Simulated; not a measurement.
Runs of the program on Cu3N. It takes space group Pm-3m (No. 221, cubic). The conventional cell has a = 3.807 Å, b = 3.807 Å, c = 3.807 Å, α = 90.00°, β = 90.00°, γ = 90.00°. Around Cu (site symmetry 4/mmm) lie 2 N at 1.90 Å. N (site symmetry m-3m) has 6 Cu at 1.90 Å as nearest neighbours.

| level | cutoff (eV) | pressure (GPa) |
| --- | --- | --- |
| PBEsol | 410 | -4.2 |
| LDA | 411 | (a) |
| PBE | 411 | 1.8 |
| r2SCAN | 411 | -2.0 |

Alike in all rows: task band structure; potentials or basis all-electron LAPW, scalar-relativistic; no spin polarisation; cell as given; k mesh 7 × 7 × 7; smearing fermi-dirac 0.05 eV; basis error allowed 0.002 eV/atom.

Task: Estimate the missing entries.

Result: (a) -8.7.

Timing: 4 timed runs behind this (inputs of 4 atoms) took 16 to 19 s of wall time each, on 2 threads of Arm Neoverse V2. The hosts were shared, so the times are rough. The program was a development build.
